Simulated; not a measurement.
Input and command of a calculation (plane waves; scalar-relativistic PAW potentials unless the input names others):

```yaml
crystal:
  lattice:
    - [3.4593951501, 0.0, 0.0]
    - [-1.7296975751, 2.9959240818, 0.0]
    - [0.0, 0.0, 10.0600696622]
  atoms:
    - { symbol: Sn, position: [0.3333333333, 0.6666666667, 0.6258318067] }
    - { symbol: Sn, position: [0.6666666667, 0.3333333333, 0.1258318067] }
    - { symbol: S, position: [0.6666666667, 0.3333333333, 0.7718475452] }
    - { symbol: S, position: [0.3333333333, 0.6666666667, 0.2718475452] }
    - { symbol: S, position: [0.0, 0.0, -0.0226773519] }
    - { symbol: S, position: [0.0, 0.0, 0.4773226481] }
basis:
  ecutwfc: 420
kpoints:
  mp_grid: { grid: [12, 12, 4] }
hamiltonian:
  xc: pbe
scf:
  occupations: { method: fixed }
  max_iter: 2
output:
  forces: true
  eigenvalues: true
  stress: true
```

```bash
dft run input.yaml --threads 2 --pin off --max-ram 7168MiB --backend cpu --events-out ev --progress --plain --runs-dir out
```

Abridged log:
```
Basis set: ecut = 420 eV, 2031 PW (Γ), exchange–correlation on 48×48×144 points (8 copies of the dense FFT grid, shifted against one another)
Bands: 32, of which v1, the nominal top of the filled ones, is band 26 counted from 1 (25 counted from 0)
Symmetry: 12 space group operations
k-points: 57 of 576 (time reversal used)
SCF iter   1: F=—  HF=-15656.746197 eV  |F-HF|=—  |Δ(HF+E_count)|=         —  Δρ=3.19e-3  dr2=1.09e-2  ethr=1.77e-3  ⟨swp⟩=8.5  Hψ=19787  notcnv=0
SCF iter   2: F=—  HF=-15656.742006 eV  |F-HF|=—  |Δ(HF+E_count)|=   4.19e-3  Δρ=1.60e-3  dr2=2.23e-3  ethr=2.10e-5  ⟨swp⟩=4.9  Hψ=10471  notcnv=0
Error: did not converge after 2 iterations: dr2 = 2.23e-3 (threshold 1.00e-7), under the density mixer `msr1`, which `scf.mixing.algorithm: auto` chose by the deck's other keys (type `scf.mixing.algorithm: msr1` to keep it); at k-index 18, counted from 0 in this SCF's own list of k-points, the highest band that the last eigensolve's fill by count filled, 10.710764 eV, and the lowest that it left empty, 11.658188 eV, lay 9.474e-1 eV apart, the closest at any k-point: where those lie closer than the levels still move from one iteration to the next, and no symmetry of the run holds them equal, su ...
```

What is wrong with this input?

The fault is too few SCF iterations (scf.max_iter: not typed → 2, the first being the value of the sound run). Setting it back cures it. The run stopped without converging. A reference run on usual settings, whose relaxation ended at this geometry, converged, and the end of its own relaxation has pressure 25.00 GPa, largest force 0.000 eV/Å, gap on the mesh 0.19 eV (its cell was held, or driven to that pressure on purpose).

The run took 3 s on 2 threads of Intel(R) Xeon(R) 6975P-C (Granite Rapids) (shared host), peak memory 0.42 GiB.